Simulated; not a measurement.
# NiO2 (C2/m): bands and what follows from them

What do the bands of NiO2 (C2/m) imply? The runs give effective masses and transport coefficients.

Program: an electronic-structure code. Level of theory: DFT PBE+U (U_eff = 4.2 eV on Ni 3d), scalar-relativistic, plane waves, PAW. These are calculated values, not measurements.

3 further runs of the same task are left out: 3 set aside as unsound or not needed.

## (1) The structure to begin with

It takes space group C2/m (No. 12, monoclinic). The conventional cell has a = 4.861 Å, b = 2.807 Å, c = 4.825 Å, α = 90.00°, β = 109.44°, γ = 90.00°. Ni (site symmetry 2/m) has 6 O at 1.88 Å in its first shell of neighbours. O (site symmetry m) has 3 Ni at 1.88 Å in its first shell of neighbours.

Cell or atoms stand a little off a more symmetric structure (R-3m at a tolerance of 0.3 Å), so results at this geometry aren't those of that ideal crystal.

As a file:

```cif
data_structure
_symmetry_space_group_name_H-M 'P 1'
_symmetry_Int_Tables_number 1
_cell_length_a 2.8067
_cell_length_b 2.8067
_cell_length_c 4.8249
_cell_angle_alpha 106.754
_cell_angle_beta 106.754
_cell_angle_gamma 60.013
_cell_volume 31.04
loop_
_atom_site_label
_atom_site_type_symbol
_atom_site_fract_x
_atom_site_fract_y
_atom_site_fract_z
_atom_site_occupancy
Ni1 Ni 0.00000 0.00000 0.00000 1
O1 O 0.73569 0.73569 0.20932 1
O2 O 0.26431 0.26431 0.79068 1
```

Origin of the cell: volume kept, shape and atoms relaxed. An earlier run on this cell at PBE+U (U_eff = 4.2 eV on Ni 3d) gave 2.28 GPa at 10.348 Å³/atom (10×10×6 mesh), mesh gap 1.34 eV, no moment left.

## (2) Bands on a fine mesh

input.yaml

```yaml
crystal:
  lattice:
    - [2.4305314204, -1.4036386086, -0.0009409567]
    - [2.4305314204, 1.4036386086, -0.0009409567]
    - [-1.6043401089, 0.0, 4.5503062301]
  atoms:
    - { symbol: Ni, position: [0.0, 0.0, 0.0], spin: 0.05 }
    - { symbol: O, position: [0.7356870225, 0.7356870225, 0.2093168892] }
    - { symbol: O, position: [0.2643129775, 0.2643129775, 0.7906831108] }
basis:
  ecutwfc: 420
  ecutrho_ratio: 4
kpoints:
  mp_grid: { grid: [10, 10, 6] }
hamiltonian:
  xc: pbe
  hubbard: { sites: [{ species: Ni, l: d, u_eff: 4.2 }] }
scf:
  occupations: { method: gaussian, width: 0.05 }
  lower_state_search: "off"
output:
  forces: true
  stress: true
  eigenvalues: true
  populations: true
  hubbard: { sites: [{ species: Ni, l: d }] }
  eigenstates:
    nscf_kmesh: { grid: [24, 24, 14] }
    de_dk: true
    e_range: [-2.5, 3.843905513867]
  write_density: true
  write_potential: true
  elf: true
  volumetric_format: npy
magnetization:
  spin_polarized: true
checkpoint:
  read: start.run
  write: ck
  compress: false
  write_wavefunctions: false
  write_every: 100000
```

The run starts from a saved state of the same cell, the folder start.run.

Started as:

```console
dft run input.yaml --threads 4 --pin off --max-ram 9216MiB --backend cpu --events-out ev --progress --plain --runs-dir out
```

The program printed:

```text
Warning: RAYON_NUM_THREADS=4 ignored (pool sized by the plan → 4); use --threads N
Ni: projections on atomic orbitals take those of the free atom [Ne] 3s2 3p6 3d8 4s2, of charge +0.00 (hamiltonian.pseudopotentials.projection_atoms); the dataset's partial waves leave at most 1.6e-6 of an orbital's norm unspanned inside its sphere
O: projections on atomic orbitals take those of the free atom [He] 2s2 2p4, of charge +0.00 (hamiltonian.pseudopotentials.projection_atoms); the dataset's partial waves leave at most 1.9e-8 of an orbital's norm unspanned inside its sphere
Engine: dft, aarch64-unknown-linux-gnu
Pseudopotentials: kind: paw
Pseudopotential: Ni, paw, valence charge 18, recommended cutoff 420 eV (normal), Ni.paw
Pseudopotential: O, paw, valence charge 6, recommended cutoff 420 eV (normal), O.paw
Functional definition: PBE
  parameter kappa = 0.804
  parameter beta = 0.06672455060314922
  exchange = pbe_x(kappa = kappa, mu = beta*pi^2/3)
  correlation = pbe_c(beta = beta)
Crystal: 3 atoms, lattice volume = 31.043 Å³
Basis set: ecut = 420 eV, 613 PW (Γ), exchange–correlation on 40×40×72 points (8 copies of the dense FFT grid, shifted against one another)
Bands: 20, of which v1, the nominal top of the filled ones, is band 15 counted from 1 (14 counted from 0)
Symmetry: 4 space group operations
Space group: C2/m (ITA 12), of the structure as read, at distance tolerance 3.1e-5 Å
Magnetic group: BNS 12.58 (UNI 65), of the structure as read, at distance tolerance 3.1e-5 Å
k-points: 172 of 600
Non-local potential: Ni, projectors of the file, l = 0: 3, l = 1: 2, l = 2: 3, l = 3: 1
Non-local potential: O, projectors of the file, l = 0: 2, l = 1: 2, l = 2: 1
PAW form: soft (Blöchl's): semilocal exchange-correlation on the pseudo side does not see the compensation charge
PAW one-centre angular grid: Ni, 590 points (default); XC on 64 Gauss nodes
PAW one-centre angular grid: O, 110 points (default); XC on 64 Gauss nodes
Initial density: read from a saved state, or passed on in memory by an earlier SCF of this step, an earlier step, the calling program or the single point that the run made first
Starting moments: Σ|m| = 0.05 μB on 1 of 3 sites; this step starts from the density that it was given
Initial wavefunctions: pseudopotential atomic-orbital guess
Functional: x = pbe(κ = 0.804, μ = 0.2195149727645171), c = pbe(β = 0.06672455060314922)
iter 1 solved again at ethr=6.76e-8 eV; its pass at ethr=3.10e-3 eV (dr2=2.03e-5 eV) is discarded
SCF iter   1: F=—  HF=-6969.533912 eV  |F-HF|=—  |Δ(HF+E_count)|=         —  Δρ=1.03e-6 (↑1.00e-6 ↓1.03e-6)  dr2=8.18e-10  dr2_m=6.35e-13  M=0.000 μB ∫|m|=0.000 μB  β_m=0.30  ethr=6.76e-8  ⟨swp⟩=4.0  Hψ=50960  notcnv=0
eigensolver tolerance schedule: the retry pair's looser diagonalisation over-reported the residual by 24813.08 of it (diagonalisation noise at 1.18 of the residual, at the tolerance the schedule requests for it); recorded, not acted on — ethr = c·dr2/N_el stays at c = 1.0e-1
preconditioner: auto → none  [insulator: Δε(μ)=1.344 eV  Ē_g=14.856 eV  σ=0.050 eV  W_gap=1.00  n_scr=8 (ndim 8)  ℏωp=31.3 eV  f_vac=0.193  D(μ)=0.00/eV (n_scr^D=0)  ε∞_Penn≈5.4]
SCF iter   2: F=—  HF=-6969.533912 eV  |F-HF|=—  |Δ(HF+E_count)|=   6.70e-7  Δρ=1.31e-6 (↑1.31e-6 ↓1.23e-6)  dr2=1.31e-9  dr2_m=5.49e-13  M=0.000 μB ∫|m|=0.000 μB  β_m=0.30  ethr=2.73e-12  ⟨swp⟩=3.6  Hψ=16907  notcnv=0
SCF iter   3: F=—  HF=-6969.533912 eV  |F-HF|=—  |Δ(HF+E_count)|=  1.37e-10  Δρ=6.02e-7 (↑5.70e-7 ↓6.02e-7)  dr2=2.51e-10  dr2_m=5.17e-13  M=0.000 μB ∫|m|=0.000 μB  β_m=0.27  ethr=2.73e-12  ⟨swp⟩=2.6  Hψ=9740  notcnv=0
SCF iter   4: F=—  HF=-6969.533912 eV  |F-HF|=—  |Δ(HF+E_count)|=  2.13e-10  Δρ=4.13e-7 (↑4.13e-7 ↓3.75e-7)  dr2=7.82e-11  dr2_m=4.83e-13  M=0.000 μB ∫|m|=0.000 μB  β_m=0.51  ethr=1.00e-12  ⟨swp⟩=1.0  Hψ=6890  notcnv=0
SCF iter   5: F=-6969.533912 eV  HF=-6969.533912 eV  |F-HF|=3.91e-11  |Δ(HF+E_count)|=  4.97e-10  Δρ=9.55e-8 (↑9.55e-8 ↓9.17e-8)  dr2=5.86e-12  dr2_m=3.27e-13  M=0.000 μB ∫|m|=0.000 μB  ethr=1.00e-12  ⟨swp⟩=4.5  Hψ=33533  notcnv=0
WARN: the starting moments were not kept: the SCF closed with an absolute magnetisation of 3.1e-6 μB, where they sum to 0.05 μB in size (1 site). That is at most 0.1 of that sum. Measured as dr2_m measures the in/out step, that magnetisation stands 8.4e-12 eV from none, at or under the dr2_threshold of 1.0e-11 eV: it is no larger than a step whose dr2_m would equal this threshold. The system may hold no moment; this SCF shows only that its start led to no more than that. This SCF took its magnetisation from a saved state (the deck's checkpoint.read, a session's seed or a resume), or from the single point or search that the run made first, and not from the starting moments. Where the run's atoms have moved since that state, how it is taken is a key of its own (checkpoint.density_extrapolation: follow_atoms, where typed, takes the whole of its magnetisation to them with its atoms, but for some exceptions; the density_extrapolation keyword of a session's seed is the same key). To be rid of a resumed run's state, run its deck in a fresh run directory. To be rid of the state of a single point that the run made first, give starting moments in the input or, where a deck that gives them still makes one, type scf.lower_state_search: off. To try another start, run it without that state.
SCF 1 converged in 5 iterations: F = -6969.533912 eV  dr2 = 5.86e-12
NSCF: frozen V_eff on 2114 k-points
SCF converged after 5 iterations
Magnetization: 0.0000 μB (15.0000 up, 15.0000 down)
Absolute magnetization: 0.0000 μB (∫|ρ↑−ρ↓|, with the PAW one-centre terms)
Spin contamination: 0.0000 ħ² per cell (⟨S²⟩ above its minimum at these occupations)
Per-site moments (μB) at R_I (Å): [(1.458529159784865e-6, 0.7752832719302445), (-6.846502180043334e-7, 0.7752832719302445), (-6.846502179969818e-7, 0.7752832719302445)]
Free energy (F): -6969.533912 eV
Harris-Foulkes:  -6969.533912 eV  (|F-HF|=3.91e-11)
Internal energy: -6969.533912 eV  (E = F + TS)
E sigma→0 (E₀):  -6969.533912 eV
Fermi energy:    7.614163 eV
--- Per-component energies (eV) ---
  E_band       = -508.393922
  E_kinetic    = 623.650228
  E_local      = -5959.241608  (includes V_loc(G=0)·N_el)
  E_nonlocal   = 723.349683
  E_hartree    = 2494.790585
  E_xc         = -230.872861
  E_vxc        = -295.675012  (∫ρ·V_xc dr)
  E_hubbard    = 2.165947  (on-site DFT+U / exact-exchange correction)
  E_vhub       = -12.856994  (the Hubbard potential's part of the band-sum identity)
  E_paw        = -1935.107217  (= ΣΔE_a)
  E_vpaw       = -577.206320  (= ΣTr[D̂ρ^β])
  E_aug_tail   = 0.004795  (compensation charges beyond the density's cutoff)
  E_ewald      = -2688.273464
  E_smearing   = -0.000000  (= −TS)
  E_closure    = -0.000000  (closes the sum)
  Σ components = -6969.533912   (vs F -6969.533912, Δ=0.00e0)
--- Forces (eV/Å), atoms counted from 1 ---
  atom   1  Ni    -0.00000000     0.00000000     0.00000000
  atom   2  O      0.00904507     0.00000000    -0.00638391
  atom   3  O     -0.00904507    -0.00000000     0.00638391
  max |Σ_I F_I| component: 8.67e-19 eV/Å
--- Stress (GPa, compression-positive) ---
        2.241633      -0.000000       0.073297
       -0.000000       2.260365       0.000000
        0.073297       0.000000       2.340246
  P = ⅓ Tr σ = 2.2807 GPa (22.807 kbar)
--- Band table (eV; the first three rows and the last of 344) ---
  k-point 0 ↑: bands = ["-96.5558", "-56.9980", "-56.9969", "-56.7106", "-12.1398", "-9.7167", "0.8516", "1.6623", "1.6645", "3.7717", "3.7750", "5.9392", "6.3683", "6.3710", "6.7636", "9.5667", "9.5690", "15.1519", "18.5180", "22.6482"]
  k-point 1 ↑: bands = ["-96.5558", "-56.9980", "-56.9969", "-56.7106", "-12.1090", "-9.7722", "0.9912", "1.6645", "1.6666", "3.7741", "3.7773", "5.8415", "6.3543", "6.3576", "6.6330", "9.5737", "9.5769", "15.4928", "18.4489", "22.4774"]
  k-point 2 ↑: bands = ["-96.5558", "-56.9980", "-56.9969", "-56.7106", "-12.0435", "-9.8864", "1.2985", "1.6693", "1.6709", "3.7789", "3.7822", "5.5566", "6.3253", "6.3301", "6.4462", "9.5882", "9.5930", "16.3435", "18.1201", "22.1398"]
  k-point 171 ↓: bands = ["-96.5514", "-57.0459", "-57.0099", "-56.7035", "-10.2213", "-10.2180", "0.3316", "2.4719", "2.7380", "2.9382", "3.9931", "4.4517", "4.7847", "5.4100", "5.4407", "8.7731", "9.4298", "20.3474", "20.7886", "21.7497"]
Occupation matrices written to <dir>
--- Löwdin populations: 3 sites ---
  site symbol       q [e]    m [muB]
     0     Ni     16.7573     0.0000
     1      O      6.5648    -0.0000
     2      O      6.5648    -0.0000
  spilling = 0.003769 (of n_electrons = 30.000000)
--- Occupation matrices: 1 shell (run DFT+U table (all-electron-ortho-atomic); ε = 6.96e-5) ---
  Ni0 d_3D: site group C2h (2/m)
  Ni0 d_3D up     Tr n = 4.0926  λ = 0.558 0.558 0.991 0.993 0.993  [2× xz 0.30 Ag(0.50) | z2 1.00 Ag(1.00) | 2× xy 0.30 Ag(0.50)]
  Ni0 d_3D dn     Tr n = 4.0926  λ = 0.558 0.558 0.991 0.993 0.993  [2× xz 0.30 Ag(0.50) | z2 1.00 Ag(1.00) | 2× xy 0.30 Ag(0.50)]
  Tr n, λ and their labels are of the run-group-symmetrised matrices; stabiliser: 8 of 8 elements of G0×{1,Θ} (closed), max defect 1.6e-6 at τ = 1.5e-5
--- Fermi surface from the table of eigenstates not read: on its mesh, or on one of the eight of every second point, the electrons fill whole bands (an insulator's do; a metal wants a denser output.eigenstates.nscf_kmesh) ---
```

It took 28 s on 4 threads of Arm Neoverse V2, shared host; peak memory 1.8 GiB.

Result: volume 10.348 Å³/atom, pressure 2.28 GPa, mesh gap 1.34 eV, no moment left.

The maps below are laid out on this run's own conventional cell (a, b, c = 4.861, 2.807, 4.825 Å).

Density in a lattice plane of the grid's cell (edges 4.86 and 4.82 Å, at 0.000 of the third edge), which holds Ni and O.

Ten even steps from '0' (0.01 e/Å³) to '9' (60.28 e/Å³):
```
631000000000000000000025
100000000000000000000012
000000000000000000000000
000000110000000000000000
000000100000000000000000
000000000000000000000000
000000000000000000000000
000000000000000000000000
000000000000000000000000
000000000000000000000000
000000000000000000000000
000000000000000000000000
000000000000000000000000
000000000000000000000000
000000000000000000100000
000000000000000001100000
000000000000000000000000
121000000000000000000000
652000000000000000000013
962000000000000000000026
```
Columns run along the first of these edges and rows up along the second, over one cell in 24 and 20 even steps from the bottom left corner. Atoms in the plane (fractional): Ni at (0.00, 0.00), O at (0.74, 0.21), O at (0.26, 0.79).

ELF in the same plane.

Ten even steps from '0' (0.00) to '9' (0.89):
```
653224677653111111112456
421368888874200000112345
212698657885200000011233
125886447885100000011122
137987678874100000000111
148999999852000000000000
147999998630000000000000
136899875310000000000000
013566532000000000000000
000111000000000000011100
000000000000000023566531
100000000000001357899863
100000000000003689999974
100000000000025899999984
111100000000147887678973
122111000000158874468852
233211000000258875689621
454321100000247888886312
665421111111135677642235
875321234321112343212357
```
Columns run along the first of these edges and rows up along the second, over one cell in 24 and 20 even steps from the bottom left corner. Atoms in the plane (fractional): Ni at (0.00, 0.00), O at (0.74, 0.21), O at (0.26, 0.79).

Both are smooth fields of the valence electrons: close to the nuclei they are not physical.

The highest ELF values outside the cores: 0.89 beside O, off the lines to its neighbours, 0.6 Å from O; 0.84 in the shell around O, 0.6 Å from O.

[end of part 1 of 3]
